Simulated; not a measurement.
The cell comes from COD entry 1528933, which wasn't checked; take it as a given geometry. The listed cell was then made from it by scaling, straining or moving an atom.

An input for MoSe₂: DFT, PBE, PAW with the program's default frozen-core files, scalar-relativistic.

Command: `dft run input.yaml --threads 1 --pin off --max-ram 4096MiB --backend cpu --events-out ev --progress --plain --runs-dir out` The run took 19 s on 1 thread of Intel(R) Xeon(R) Platinum 8488C (Sapphire Rapids), with other jobs on the host, peak memory 0.64 GiB.

```yaml
crystal:
  lattice:
    - [1.6953809747, 0.9788286621, 6.464]
    - [-1.6953809747, 0.9788286621, 6.464]
    - [0.0, -1.9576573243, 6.464]
  atoms:
    - { symbol: Mo, position: [0.6667, 0.6667, 0.6667] }
    - { symbol: Se, position: [0.2503666667, 0.2503666667, 0.2503666667] }
    - { symbol: Se, position: [0.4167, 0.4167, 0.4167] }
kpoints:
  mp_grid: { grid: [13, 13, 13] }
scf:
  occupations: { method: fermi_dirac, width: 0.08 }
hamiltonian:
  xc: pbe
  pseudopotentials: { kind: paw }
output:
  forces: true
  stress: true
  eigenvalues: true
  efg: { contact_densities: true }
```

Set-up and iterations as logged by the program (the results part is left out, to be predicted):

```
basis.fft_grid_basis auto: the FFT boxes are laid along the combinations [[1, 0, -1], [0, 1, -1], [0, 0, 1]] of the cell's own vectors, 3.391, 3.391 and 6.754 Å long. The dense box has 24×24×48 points. Along the cell's own vectors, as sized, it would have 48×48×48, 4.00 times as many. Of the 6 symmetry operations that the crystal satisfies within crystal.symmetry.tolerance (time reversal apart; of a slab, those that keep its plane) the dense box along the cell's own vectors carries 6, and the one as laid loses 4 of those. basis.fft_grid_basis: typed keeps the cell's own vectors: state it where this run's energies or levels are differenced outside the engine with another run's, or held beside a run that keeps those vectors.
Engine: dft
Pseudopotentials: kind: paw
Pseudopotential: Mo, paw, valence charge 14, recommended cutoff 420 eV (normal)
Pseudopotential: Se, paw, valence charge 16, recommended cutoff 420 eV (normal)
Functional definition: PBE
  parameter kappa = 0.804
  parameter beta = 0.06672455060314922
  exchange = pbe_x(kappa = kappa, mu = beta*pi^2/3)
  correlation = pbe_c(beta = beta)
Crystal: 3 atoms, lattice volume = 64.362 Å³
Basis set: ecut = 420 eV, 1245 PW (Γ), FFT grids on a1−a3, a2−a3, a3, exchange–correlation on 48×48×96 points (8 copies of the dense FFT grid, shifted against one another)
Bands: 28, of which v1, the nominal top of the filled ones, is band 23 counted from 1 (22 counted from 0)
Symmetry: 6 space group operations
Space group: R3m (ITA 160), of the structure as read, at distance tolerance 4.0e-5 Å
k-points: 231 of 2197 (time reversal used)
Non-local potential: Mo, projectors of the file, l = 0: 3, l = 1: 2, l = 2: 2, l = 3: 1
Non-local potential: Se, projectors of the file, l = 0: 2, l = 1: 2, l = 2: 3, l = 3: 1
PAW form: soft (Blöchl's): semilocal exchange-correlation on the pseudo side does not see the compensation charge
PAW one-centre angular grid: Mo, 590 points (default); XC on 64 Gauss nodes
PAW one-centre angular grid: Se, 590 points (default); XC on 64 Gauss nodes
Initial density: superposition of atomic densities (neutral atoms: chi_scale 0, normalization atom), corrected by the library's trained network
Initial wavefunctions: pseudopotential atomic-orbital guess
Functional: x = pbe(κ = 0.804, μ = 0.2195149727645171), c = pbe(β = 0.06672455060314922)
SCF iter   1: F=—  HF=-15896.148483 eV  |F-HF|=—  |Δ(HF+E_count)|=         —  Δρ=4.65e-3  dr2=4.90e-3  ethr=1.77e-3  ⟨swp⟩=5.7  Hψ=25303  notcnv=0
SCF iter   2: F=—  HF=-15896.153122 eV  |F-HF|=—  |Δ(HF+E_count)|=   4.64e-3  Δρ=2.68e-3  dr2=1.37e-3  ethr=1.06e-5  ⟨swp⟩=2.1  Hψ=10174  notcnv=0
SCF iter   3: F=—  HF=-15896.155146 eV  |F-HF|=—  |Δ(HF+E_count)|=   2.02e-3  Δρ=1.01e-3  dr2=1.34e-3  ethr=2.97e-6  ⟨swp⟩=2.0  Hψ=8547  notcnv=0
SCF iter   4: F=—  HF=-15896.155051 eV  |F-HF|=—  |Δ(HF+E_count)|=   9.58e-5  Δρ=1.44e-4  dr2=5.74e-6  ethr=2.91e-6  ⟨swp⟩=2.0  Hψ=6869  notcnv=0
SCF iter   5: F=—  HF=-15896.155061 eV  |F-HF|=—  |Δ(HF+E_count)|=   1.03e-5  Δρ=4.10e-5  dr2=6.67e-7  ethr=1.25e-8  ⟨swp⟩=2.0  Hψ=9273  notcnv=0
SCF iter   6: F=-15896.155062 eV  HF=-15896.155062 eV  |F-HF|=1.99e-9  |Δ(HF+E_count)|=   9.16e-7  Δρ=1.05e-5  dr2=7.17e-8  ethr=2.17e-10  ⟨swp⟩=6.2  Hψ=29127  notcnv=0
```

Problem. What pressure will this run report?

Solution. 0.32 GPa (positive in compression).

Problem. How large will the largest force be?

Solution. 0.508 eV/Å.
